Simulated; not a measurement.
# SiNi3: further runs on a relaxed guess

This session takes a relaxed cell of SiNi3 and sets out to get its elastic tensor and measure the bulk modulus from energies at several volumes.

Program: an electronic-structure code. Level of theory: DFT PBE, scalar-relativistic, plane waves, PAW. These are calculated values, not measurements.

2 further runs of the same task are left out: 1 that didn't finish, 1 set aside as unsound or not needed. Runs told in other sessions of the task aren't counted.

## (1) The starting structure

Symmetry: Pm-3m, No. 221, cubic system. The conventional cell has a = 3.506 Å, b = 3.506 Å, c = 3.506 Å, α = 90.00°, β = 90.00°, γ = 90.00°. Si (site symmetry m-3m) has 12 Ni at 2.48 Å in its first shell of neighbours. Ni (site symmetry 4/mmm) has 4 Si at 2.48 Å and 8 Ni at 2.48 Å in its first shell of neighbours.

As a file:

```cif
data_structure
_symmetry_space_group_name_H-M 'P 1'
_symmetry_Int_Tables_number 1
_cell_length_a 3.5063
_cell_length_b 3.5063
_cell_length_c 3.5063
_cell_angle_alpha 90.000
_cell_angle_beta 90.000
_cell_angle_gamma 90.000
_cell_volume 43.11
loop_
_atom_site_label
_atom_site_type_symbol
_atom_site_fract_x
_atom_site_fract_y
_atom_site_fract_z
_atom_site_occupancy
Si1 Si 0.00000 0.00000 0.00000 1
Ni1 Ni 0.00000 0.50000 0.50000 1
Ni2 Ni 0.50000 0.00000 0.50000 1
Ni3 Ni 0.50000 0.50000 0.00000 1
```

The cell was relaxed beforehand at this level, from a generated guess; it needn't be the stable form of this composition. At a tolerance of 0.05 Å it has space group Pm-3m (No. 221); it has 10.78 Å³/atom, an uncorrected energy of -0.46 eV/atom over the elements and, on its mesh, gap none (metal).

## (2) Strained cells: the elastic tensor

Contents of input.yaml:

```yaml
crystal:
  lattice:
    - [3.5084773692, 0.0, 0.0]
    - [0.0, 3.5084773692, 0.0]
    - [0.0, 0.0, 3.5084773692]
  atoms:
    - { symbol: Si, position: [0.0, 0.0, 0.0] }
    - { symbol: Ni, position: [0.0, 0.5, 0.5] }
    - { symbol: Ni, position: [0.5, 0.0, 0.5] }
    - { symbol: Ni, position: [0.5, 0.5, 0.0] }
basis:
  ecutwfc: 420
kpoints:
  mp_grid: { grid: [14, 14, 14] }
hamiltonian:
  xc: pbe
scf:
  occupations: { method: fermi_dirac, width: 0.15 }
output:
  forces: true
  stress: true
  eigenvalues: true
elastic:
  mode: relaxed_ion
  amplitude: 0.005
  stencil: two_point
```

The run is started by

```bash
$ dft run input.yaml --threads 1 --pin off --max-ram 2560MiB --backend cpu --events-out ev --progress --plain --runs-dir out
```

The log of the run:

```text
Warning: RAYON_NUM_THREADS=1 ignored (pool sized by the plan → 1); use --threads N
band count auto-derived: 37 (N_el = 58.0; filled up to band 29; 35 by the electrons, moments and atoms)
Engine: dft, x86_64-unknown-linux-gnu
Pseudopotentials: kind: paw
Pseudopotential: Si, paw, valence charge 4, recommended cutoff 420 eV (normal), Si.paw
Pseudopotential: Ni, paw, valence charge 18, recommended cutoff 420 eV (normal), Ni.paw
Functional definition: PBE
  parameter kappa = 0.804
  parameter beta = 0.06672455060314922
  exchange = pbe_x(kappa = kappa, mu = beta*pi^2/3)
  correlation = pbe_c(beta = beta)
Crystal: 4 atoms, lattice volume = 43.187 Å³
Basis set: ecut = 420 eV, 847 PW (Γ), exchange–correlation on 48×48×48 points (8 copies of the dense FFT grid, shifted against one another)
Bands: 37, of which v1, the nominal top of the filled ones, is band 29 counted from 1 (28 counted from 0)
Symmetry: 48 space group operations
Space group: Pm-3m (ITA 221), of the structure as read, at distance tolerance 3.5e-5 Å
k-points: 120 of 2744
Non-local potential: Si, projectors of the file, l = 0: 2, l = 1: 2, l = 2: 2
Non-local potential: Ni, projectors of the file, l = 0: 3, l = 1: 2, l = 2: 3, l = 3: 1
PAW form: soft (Blöchl's): semilocal exchange-correlation on the pseudo side does not see the compensation charge
PAW one-centre angular grid: Si, 110 points (default); XC on 64 Gauss nodes
PAW one-centre angular grid: Ni, 590 points (default); XC on 64 Gauss nodes
Initial density: superposition of atomic densities (neutral atoms: chi_scale 0, normalization atom), corrected by the library's trained network
Initial wavefunctions: pseudopotential atomic-orbital guess
Functional: x = pbe(κ = 0.804, μ = 0.2195149727645171), c = pbe(β = 0.06672455060314922)
SCF iter   1: F=—  HF=-18156.878947 eV  |F-HF|=—  |Δ(HF+E_count)|=         —  Δρ=2.67e-3  dr2=2.29e-3  ethr=1.77e-3  ⟨swp⟩=5.2  Hψ=16319  notcnv=0  defer=5
preconditioner: auto → Kerker (q_TF=auto, 2.866 Å⁻¹)  [metal: Δε(μ)=0.004 eV  Ē_g=8.842 eV  σ=0.150 eV  W_gap=0.01  n_scr=18 (ndim 8)  ℏωp=32.9 eV  f_vac=0.001  D(μ)=2.07/eV (n_scr^D=18)]
SCF iter   2: F=—  HF=-18156.879118 eV  |F-HF|=—  |Δ(HF+E_count)|=   1.70e-4  Δρ=1.63e-3  dr2=9.49e-4  ethr=3.95e-6  ⟨swp⟩=2.0  Hψ=8200  notcnv=0  defer=5
SCF iter   3: F=—  HF=-18156.878988 eV  |F-HF|=—  |Δ(HF+E_count)|=   1.30e-4  Δρ=5.70e-4  dr2=1.34e-4  ethr=1.64e-6  ⟨swp⟩=2.1  Hψ=5748  notcnv=0  defer=6
SCF iter   4: F=—  HF=-18156.878973 eV  |F-HF|=—  |Δ(HF+E_count)|=   1.52e-5  Δρ=2.52e-4  dr2=4.31e-5  ethr=2.32e-7  ⟨swp⟩=1.1  Hψ=4359  notcnv=0  defer=6
SCF iter   5: F=—  HF=-18156.878902 eV  |F-HF|=—  |Δ(HF+E_count)|=   7.10e-5  Δρ=2.38e-4  dr2=1.90e-5  ethr=7.43e-8  ⟨swp⟩=2.3  Hψ=5701  notcnv=0  defer=6
SCF iter   6: F=—  HF=-18156.878900 eV  |F-HF|=—  |Δ(HF+E_count)|=   1.43e-6  Δρ=3.82e-5  dr2=5.55e-7  ethr=3.27e-8  ⟨swp⟩=1.4  Hψ=4661  notcnv=0  defer=6
SCF iter   7: F=—  HF=-18156.878899 eV  |F-HF|=—  |Δ(HF+E_count)|=   1.21e-6  Δρ=1.94e-5  dr2=1.13e-7  ethr=9.57e-10  ⟨swp⟩=2.1  Hψ=6492  notcnv=0  defer=6
SCF iter   8: F=—  HF=-18156.878899 eV  |F-HF|=—  |Δ(HF+E_count)|=   1.66e-8  Δρ=4.30e-6  dr2=5.24e-9  ethr=1.94e-10  ⟨swp⟩=1.4  Hψ=4691  notcnv=0  defer=6
SCF iter   9: F=—  HF=-18156.878899 eV  |F-HF|=—  |Δ(HF+E_count)|=   1.31e-9  Δρ=8.64e-7  dr2=3.39e-10  ethr=9.03e-12  ⟨swp⟩=2.1  Hψ=6694  notcnv=0  defer=6
SCF iter  10: F=—  HF=-18156.878899 eV  |F-HF|=—  |Δ(HF+E_count)|=  7.64e-11  Δρ=1.54e-7  dr2=1.10e-11  ethr=5.85e-13 (applied; sched 1.00e-12)  ⟨swp⟩=1.9  Hψ=5291  notcnv=0  defer=9
SCF iter  11: F=—  HF=-18156.878899 eV  |F-HF|=—  |Δ(HF+E_count)|=  7.28e-12  Δρ=2.05e-8  dr2=1.46e-13  ethr=1.89e-14 (applied; sched 1.00e-12)  ⟨swp⟩=2.1  Hψ=6561  notcnv=0  defer=93
SCF iter  12: F=-18156.878899 eV  HF=-18156.878899 eV  |F-HF|=0.00e0  |Δ(HF+E_count)|=  3.64e-12  Δρ=2.11e-9  dr2=1.10e-15  ethr=1.00e-12  ⟨swp⟩=7.2  Hψ=17800  notcnv=0
SCF 1 converged in 12 iterations: F = -18156.878899 eV  dr2 = 1.10e-15
Crystal: 4 atoms, lattice volume = 42.971 Å³
Symmetry: 16 space group operations
k-points: 288 of 2744
Initial density: handed on by an earlier stage of this run
Initial wavefunctions: those handed on with the density
iter 1 solved again at ethr=2.93e-7 eV; its pass at ethr=3.10e-3 eV (dr2=1.70e-4 eV) is discarded
SCF iter   1: F=—  HF=-18156.877920 eV  |F-HF|=—  |Δ(HF+E_count)|=         —  Δρ=8.85e-4  dr2=1.76e-4  ethr=2.93e-7  ⟨swp⟩=3.1  Hψ=51063  notcnv=0  defer=8
preconditioner: auto → Kerker (q_TF=auto, 2.868 Å⁻¹)  [metal: Δε(μ)=0.006 eV  Ē_g=8.878 eV  σ=0.150 eV  W_gap=0.01  n_scr=18 (ndim 8)  ℏωp=33.0 eV  f_vac=0.000  D(μ)=2.07/eV (n_scr^D=18)]
SCF iter   2: F=—  HF=-18156.877894 eV  |F-HF|=—  |Δ(HF+E_count)|=   2.68e-5  Δρ=3.19e-4  dr2=2.28e-5  ethr=2.93e-7  ⟨swp⟩=1.4  Hψ=11242  notcnv=0  defer=8
SCF iter   3: F=—  HF=-18156.877826 eV  |F-HF|=—  |Δ(HF+E_count)|=   6.72e-5  Δρ=8.06e-5  dr2=1.96e-6  ethr=3.93e-8  ⟨swp⟩=1.2  Hψ=11020  notcnv=0  defer=8
SCF iter   4: F=—  HF=-18156.877826 eV  |F-HF|=—  |Δ(HF+E_count)|=   7.00e-7  Δρ=3.45e-5  dr2=4.56e-7  ethr=3.37e-9  ⟨swp⟩=2.1  Hψ=15098  notcnv=0  defer=8
SCF iter   5: F=—  HF=-18156.877826 eV  |F-HF|=—  |Δ(HF+E_count)|=   5.25e-8  Δρ=8.53e-6  dr2=3.72e-8  ethr=7.87e-10  ⟨swp⟩=1.8  Hψ=11140  notcnv=0  defer=8
SCF iter   6: F=—  HF=-18156.877826 eV  |F-HF|=—  |Δ(HF+E_count)|=   1.04e-8  Δρ=2.14e-6  dr2=2.77e-9  ethr=6.42e-11  ⟨swp⟩=2.1  Hψ=13747  notcnv=0  defer=8
SCF iter   7: F=—  HF=-18156.877826 eV  |F-HF|=—  |Δ(HF+E_count)|=  8.48e-10  Δρ=9.66e-7  dr2=3.48e-10  ethr=4.78e-12  ⟨swp⟩=2.2  Hψ=16301  notcnv=0  defer=8
SCF iter   8: F=—  HF=-18156.877826 eV  |F-HF|=—  |Δ(HF+E_count)|=  4.73e-11  Δρ=2.57e-7  dr2=2.93e-11  ethr=6.01e-13 (applied; sched 1.00e-12)  ⟨swp⟩=2.4  Hψ=16519  notcnv=0  defer=55
SCF iter   9: F=—  HF=-18156.877826 eV  |F-HF|=—  |Δ(HF+E_count)|=  3.64e-12  Δρ=7.20e-8  dr2=2.00e-12  ethr=5.06e-14 (applied; sched 1.00e-12)  ⟨swp⟩=1.3  Hψ=11257  notcnv=0  defer=300
SCF iter  10: F=-18156.877826 eV  HF=-18156.877826 eV  |F-HF|=3.64e-12  |Δ(HF+E_count)|=  3.64e-12  Δρ=1.61e-8  dr2=6.66e-14  ethr=1.00e-12  ⟨swp⟩=3.6  Hψ=43459  notcnv=0
SCF 2 converged in 10 iterations: F = -18156.877826 eV  dr2 = 6.66e-14
Crystal: 4 atoms, lattice volume = 43.403 Å³
iter 1 solved again at ethr=8.98e-10 eV; its pass at ethr=3.10e-3 eV (dr2=5.21e-7 eV) is discarded
SCF iter   1: F=—  HF=-18156.877864 eV  |F-HF|=—  |Δ(HF+E_count)|=         —  Δρ=2.17e-4  dr2=5.22e-7  ethr=8.98e-10  ⟨swp⟩=2.1  Hψ=44732  notcnv=0  defer=31
preconditioner: auto → Kerker (q_TF=auto, 2.863 Å⁻¹)  [metal: Δε(μ)=0.004 eV  Ē_g=8.799 eV  σ=0.150 eV  W_gap=0.01  n_scr=18 (ndim 8)  ℏωp=32.9 eV  f_vac=0.000  D(μ)=2.10/eV (n_scr^D=18)]
SCF iter   2: F=—  HF=-18156.877830 eV  |F-HF|=—  |Δ(HF+E_count)|=   3.46e-5  Δρ=1.10e-4  dr2=1.32e-7  ethr=8.98e-10  ⟨swp⟩=2.0  Hψ=11369  notcnv=0  defer=31
SCF iter   3: F=—  HF=-18156.877840 eV  |F-HF|=—  |Δ(HF+E_count)|=   1.05e-5  Δρ=3.22e-6  dr2=2.81e-9  ethr=2.28e-10  ⟨swp⟩=1.0  Hψ=10348  notcnv=0  defer=31
SCF iter   4: F=—  HF=-18156.877840 eV  |F-HF|=—  |Δ(HF+E_count)|=   1.46e-9  Δρ=9.09e-7  dr2=3.58e-10  ethr=4.85e-12  ⟨swp⟩=2.5  Hψ=16962  notcnv=0  defer=31
SCF iter   5: F=—  HF=-18156.877840 eV  |F-HF|=—  |Δ(HF+E_count)|=  1.02e-10  Δρ=3.15e-7  dr2=5.28e-11  ethr=6.17e-13 (applied; sched 1.00e-12)  ⟨swp⟩=2.5  Hψ=15045  notcnv=0  defer=62
SCF iter   6: F=—  HF=-18156.877840 eV  |F-HF|=—  |Δ(HF+E_count)|=  1.82e-11  Δρ=1.81e-7  dr2=1.04e-11  ethr=9.10e-14 (applied; sched 1.00e-12)  ⟨swp⟩=2.0  Hψ=15184  notcnv=0  defer=302
SCF iter   7: F=—  HF=-18156.877840 eV  |F-HF|=—  |Δ(HF+E_count)|=  3.64e-12  Δρ=3.88e-8  dr2=5.42e-13  ethr=1.80e-14 (applied; sched 1.00e-12)  ⟨swp⟩=2.5  Hψ=15553  notcnv=0  defer=307
SCF iter   8: F=-18156.877840 eV  HF=-18156.877840 eV  |F-HF|=3.64e-12  |Δ(HF+E_count)|=    0.00e0  Δρ=1.75e-8  dr2=8.29e-14  ethr=1.00e-12  ⟨swp⟩=4.0  Hψ=37277  notcnv=0
SCF 3 converged in 8 iterations: F = -18156.877840 eV  dr2 = 8.29e-14
Symmetry: 8 space group operations
k-points: 456 of 2744
iter 1 solved again at ethr=7.36e-8 eV; its pass at ethr=3.10e-3 eV (dr2=4.27e-5 eV) is discarded
SCF iter   1: F=—  HF=-18156.878555 eV  |F-HF|=—  |Δ(HF+E_count)|=         —  Δρ=5.90e-4  dr2=5.57e-5  ethr=7.36e-8  ⟨swp⟩=3.1  Hψ=80836  notcnv=0  defer=46
preconditioner: auto → Kerker (q_TF=auto, 2.866 Å⁻¹)  [metal: Δε(μ)=0.007 eV  Ē_g=8.842 eV  σ=0.150 eV  W_gap=0.01  n_scr=18 (ndim 8)  ℏωp=32.9 eV  f_vac=0.000  D(μ)=2.08/eV (n_scr^D=18)]
SCF iter   2: F=—  HF=-18156.878481 eV  |F-HF|=—  |Δ(HF+E_count)|=   7.33e-5  Δρ=3.12e-4  dr2=2.21e-5  ethr=7.36e-8  ⟨swp⟩=1.0  Hψ=16377  notcnv=0  defer=46
SCF iter   3: F=—  HF=-18156.878473 eV  |F-HF|=—  |Δ(HF+E_count)|=   8.77e-6  Δρ=6.08e-5  dr2=1.22e-6  ethr=3.81e-8  ⟨swp⟩=1.2  Hψ=16639  notcnv=0  defer=46
SCF iter   4: F=—  HF=-18156.878472 eV  |F-HF|=—  |Δ(HF+E_count)|=   9.02e-7  Δρ=1.03e-5  dr2=1.85e-8  ethr=2.11e-9  ⟨swp⟩=1.9  Hψ=21028  notcnv=0  defer=46
SCF iter   5: F=—  HF=-18156.878472 eV  |F-HF|=—  |Δ(HF+E_count)|=  8.11e-10  Δρ=2.26e-6  dr2=9.87e-10  ethr=3.19e-11  ⟨swp⟩=2.4  Hψ=29186  notcnv=0  defer=46
SCF iter   6: F=—  HF=-18156.878472 eV  |F-HF|=—  |Δ(HF+E_count)|=  5.46e-11  Δρ=1.00e-6  dr2=2.04e-10  ethr=1.70e-12  ⟨swp⟩=2.5  Hψ=30521  notcnv=0  defer=46
SCF iter   7: F=—  HF=-18156.878472 eV  |F-HF|=—  |Δ(HF+E_count)|=  3.27e-11  Δρ=2.30e-7  dr2=8.61e-12  ethr=3.51e-13 (applied; sched 1.00e-12)  ⟨swp⟩=2.0  Hψ=22295  notcnv=0  defer=353
SCF iter   8: F=—  HF=-18156.878472 eV  |F-HF|=—  |Δ(HF+E_count)|=    0.00e0  Δρ=6.63e-8  dr2=1.01e-12  ethr=1.48e-14 (applied; sched 1.00e-12)  ⟨swp⟩=2.4  Hψ=27707  notcnv=0  defer=494
SCF iter   9: F=-18156.878472 eV  HF=-18156.878472 eV  |F-HF|=3.64e-12  |Δ(HF+E_count)|=  3.64e-12  Δρ=1.16e-8  dr2=5.67e-14  ethr=1.00e-12  ⟨swp⟩=3.0  Hψ=62939  notcnv=0
SCF 4 converged in 9 iterations: F = -18156.878472 eV  dr2 = 5.67e-14
iter 1 solved again at ethr=1.25e-10 eV; its pass at ethr=3.10e-3 eV (dr2=7.26e-8 eV) is discarded
SCF iter   1: F=—  HF=-18156.878531 eV  |F-HF|=—  |Δ(HF+E_count)|=         —  Δρ=8.58e-5  dr2=7.31e-8  ethr=1.25e-10  ⟨swp⟩=2.8  Hψ=75716  notcnv=0  defer=50
preconditioner: auto → Kerker (q_TF=auto, 2.866 Å⁻¹)  [metal: Δε(μ)=0.007 eV  Ē_g=8.842 eV  σ=0.150 eV  W_gap=0.01  n_scr=18 (ndim 8)  ℏωp=32.9 eV  f_vac=0.001  D(μ)=2.08/eV (n_scr^D=18)]
SCF iter   2: F=—  HF=-18156.878470 eV  |F-HF|=—  |Δ(HF+E_count)|=   6.06e-5  Δρ=4.37e-5  dr2=2.08e-8  ethr=1.25e-10  ⟨swp⟩=2.0  Hψ=23376  notcnv=0  defer=50
SCF iter   3: F=—  HF=-18156.878472 eV  |F-HF|=—  |Δ(HF+E_count)|=   1.54e-6  Δρ=1.21e-6  dr2=2.33e-10  ethr=3.59e-11  ⟨swp⟩=1.0  Hψ=16378  notcnv=0  defer=50
SCF iter   4: F=—  HF=-18156.878472 eV  |F-HF|=—  |Δ(HF+E_count)|=  2.04e-10  Δρ=4.89e-7  dr2=8.08e-11  ethr=4.02e-13 (applied; sched 1.00e-12)  ⟨swp⟩=2.0  Hψ=25411  notcnv=0  defer=244
SCF iter   5: F=—  HF=-18156.878472 eV  |F-HF|=—  |Δ(HF+E_count)|=  1.09e-11  Δρ=1.49e-7  dr2=1.26e-11  ethr=1.39e-13 (applied; sched 1.00e-12)  ⟨swp⟩=2.2  Hψ=26049  notcnv=0  defer=483
SCF iter   6: F=—  HF=-18156.878472 eV  |F-HF|=—  |Δ(HF+E_count)|=  3.64e-12  Δρ=6.44e-8  dr2=1.68e-12  ethr=2.17e-14 (applied; sched 1.00e-12)  ⟨swp⟩=2.2  Hψ=24772  notcnv=0  defer=492
SCF iter   7: F=—  HF=-18156.878472 eV  |F-HF|=—  |Δ(HF+E_count)|=  3.64e-12  Δρ=2.50e-8  dr2=1.74e-13  ethr=2.89e-15 (applied; sched 1.00e-12)  ⟨swp⟩=2.4  Hψ=26050  notcnv=0  defer=494
SCF iter   8: F=-18156.878472 eV  HF=-18156.878472 eV  |F-HF|=7.28e-12  |Δ(HF+E_count)|=    0.00e0  Δρ=8.53e-9  dr2=2.37e-14  ethr=1.00e-12  ⟨swp⟩=3.9  Hψ=49539  notcnv=0
SCF 5 converged in 8 iterations: F = -18156.878472 eV  dr2 = 2.37e-14
SCF converged after 12 iterations
Free energy (F): -18156.878899 eV
Harris-Foulkes:  -18156.878899 eV  (|F-HF|=0.00e0)
Internal energy: -18156.708706 eV  (E = F + TS)
E sigma→0 (E₀):  -18156.793802 eV
Entropy (-TS):   -0.170193 eV (-42.548 meV/atom)
Fermi energy:    17.559437 eV
--- Per-component energies (eV) ---
  E_band       = -847.462689
  E_kinetic    = 895.536778
  E_local      = -11635.474879  (includes V_loc(G=0)·N_el)
  E_nonlocal   = 1931.782733
  E_hartree    = 4961.145028
  E_xc         = -313.086529
  E_vxc        = -379.633021  (∫ρ·V_xc dr)
  E_paw        = -5403.720749  (= ΣΔE_a)
  E_vpaw       = -1581.965931  (= ΣTr[D̂ρ^β])
  E_aug_tail   = 0.001576  (compensation charges beyond the density's cutoff)
  E_ewald      = -8592.892664
  E_smearing   = -0.170193  (= −TS)
  E_closure    = -0.000000  (closes the sum)
  Σ components = -18156.878899   (vs F -18156.878899, Δ=0.00e0)
--- Forces (eV/Å), atoms counted from 1 ---
  atom   1  Si    -0.00000000    -0.00000000    -0.00000000
  atom   2  Ni     0.00000000     0.00000000    -0.00000000
  atom   3  Ni    -0.00000000    -0.00000000    -0.00000000
  atom   4  Ni     0.00000000     0.00000000    -0.00000000
  max |Σ_I F_I| component: 9.47e-29 eV/Å
--- Stress (GPa, compression-positive) ---
       -0.000529       0.000000       0.000000
        0.000000      -0.000529       0.000000
        0.000000       0.000000      -0.000529
  P = ⅓ Tr σ = -0.0005 GPa (-0.005 kbar)
--- Band table (eV; the first three rows and the last of 120) ---
  k-point 0: bands = ["-85.7301", "-85.6946", "-85.6946", "-46.1998", "-46.1998", "-46.1998", "-46.1427", "-46.1427", "-46.1427", "-45.9882", "-45.9882", "-45.9882", "5.4971", "12.5376", "13.3859", "13.3859", "13.9029", "13.9029", "13.9029", "15.9092", "15.9092", "15.9092", "16.5327", "16.5327", "16.5327", "16.8296", "16.8296", "17.1691", "17.4880", "17.4880", "17.4880", "22.2393", "23.7490", "23.7490", "27.9523", "27.9523", "27.9523"]
  k-point 1: bands = ["-85.7297", "-85.6950", "-85.6946", "-46.1989", "-46.1989", "-46.1985", "-46.1430", "-46.1430", "-46.1427", "-45.9897", "-45.9889", "-45.9889", "5.5570", "12.5516", "13.2981", "13.4287", "13.8979", "13.8979", "13.9204", "15.7691", "15.7691", "15.8900", "16.3299", "16.6170", "16.6170", "16.8307", "16.8451", "17.1443", "17.4881", "17.5974", "17.5974", "22.3920", "23.7370", "23.9352", "27.7648", "27.7648", "27.7977"]
  k-point 2: bands = ["-85.7285", "-85.6962", "-85.6946", "-46.1961", "-46.1961", "-46.1948", "-46.1439", "-46.1439", "-46.1430", "-45.9941", "-45.9907", "-45.9907", "5.7350", "12.5212", "13.0822", "13.5535", "13.8804", "13.8804", "13.9713", "15.5388", "15.5388", "15.8343", "15.9688", "16.6605", "16.6605", "16.7985", "16.8322", "17.0715", "17.4883", "17.9513", "17.9513", "22.6133", "23.7013", "24.5596", "27.1254", "27.1254", "27.4556"]
  k-point 119: bands = ["-85.7063", "-85.7063", "-85.7063", "-46.2225", "-46.2225", "-46.2225", "-46.1548", "-46.0892", "-46.0892", "-46.0892", "-45.9575", "-45.9575", "9.3011", "13.1579", "13.1579", "13.1579", "13.7018", "13.7018", "13.7018", "15.2468", "15.2468", "15.2468", "16.0022", "16.0022", "16.0022", "16.2212", "16.2212", "16.9699", "17.2530", "17.2530", "17.2530", "18.6695", "21.4349", "21.4349", "21.4349", "33.9272", "33.9272"]
--- Elastic constants: 2 strain directions × 2 members + reference (group order 48) ---
  dense FFT box of the reference and of every strained cell: 24×24×24
  strains applied: 11, 23; error gains: componentwise 1.00 (the most a stress slope's error grows in a printed constant), spectral 1.73 (1 for all six strains in a standard setting)
  C = ∂σ_k/∂η_j (tension-positive GPa; Voigt order 11 22 33 23 13 12):
       317.741    158.200    158.200     -0.000     -0.000     -0.000
       158.200    317.741    158.200     -0.000     -0.000     -0.000
       158.200    158.200    317.741     -0.000     -0.000     -0.000
         0.000     -0.000     -0.000    127.876      0.000      0.000
        -0.000     -0.000      0.000      0.000    127.876      0.000
        -0.000     -0.000     -0.000      0.000      0.000    127.876
  reference stress σ⁰ (GPa):      0.001      0.001      0.001     -0.000     -0.000     -0.000
  C* (energy form; C + prestress term) asymmetry max|C*_kj − C*_jk| = 5.684e-14 GPa — a small one proves nothing (zero by symmetry where the batch's group is 432, −43m or m−3m); a large one is finite-difference/SCF noise where every solve meets its electron count
  moduli (Voigt/Reuss/Hill, GPa): K = 211.38/211.38/211.38   G = 108.63/103.02/105.83   E = 272.08   ν = 0.285
  mechanically stable: yes (min eigenvalue of sym C = 127.88 GPa)
  strain η (Voigt 11):  stress-route row diagonal C_11 = 317.74 GPa, energy-path curvature d²(F+E_count+ΔE)/dδ²/Ω₀ = 317.77 GPa
         δ    σ_11 (GPa)             F (eV)   n_scf  n_hpsi   n_pw
    -5.000e-3      -1.6074      -18156.8778256      10  205614    868   relax 0 steps, max|allowed force component| 3.79e-29 eV/Å
     5.000e-3       1.5700      -18156.8778402       8  171236    876   relax 0 steps, max|allowed force component| 3.71e-29 eV/Å
  strain η (Voigt 23):  stress-route row diagonal C_44 = 127.88 GPa, energy-path curvature d²(F+E_count+ΔE)/dδ²/Ω₀ = 127.91 GPa
         δ    σ_23 (GPa)             F (eV)   n_scf  n_hpsi   n_pw
    -5.000e-3      -0.6394      -18156.8784718       9  315056    868   relax 0 steps, max|allowed force component| 8.01e-29 eV/Å
     5.000e-3       0.6394      -18156.8784718       8  274839    868   relax 0 steps, max|allowed force component| 5.13e-29 eV/Å
```

It took 5 min on 1 thread of Intel Xeon at 2.50GHz (Skylake/Cascade Lake), shared host; peak memory 0.83 GiB.

Derived from the tensor and the density, 7.850 g/cm³, with v_l = √((B+4G/3)/ρ), v_t = √(G/ρ), v_m = [(2/v_t³+1/v_l³)/3]^(−1/3) and Θ = (ħ/k_B)·v_m·(6π²n/V)^(1/3):

| quantity | value |
| --- | --- |
| bulk modulus B | 211.4 GPa |
| shear modulus G | 105.8 GPa |
| B/G | 2.00 |
| universal anisotropy index | 0.27 |
| sound speeds v_l, v_t | 6701, 3672 m/s |
| Debye temperature Θ | 551 K |

Young's modulus by Cartesian direction:

```tsv
direction	E (GPa)
(1, 0, 0)	213
(0, 1, 0)	213
(0, 0, 1)	213
(1, 1, 0)	284
(1, 0, 1)	284
(0, 1, 1)	284
(1, 1, 1)	319
```

(Continued in part 2 of 2.)
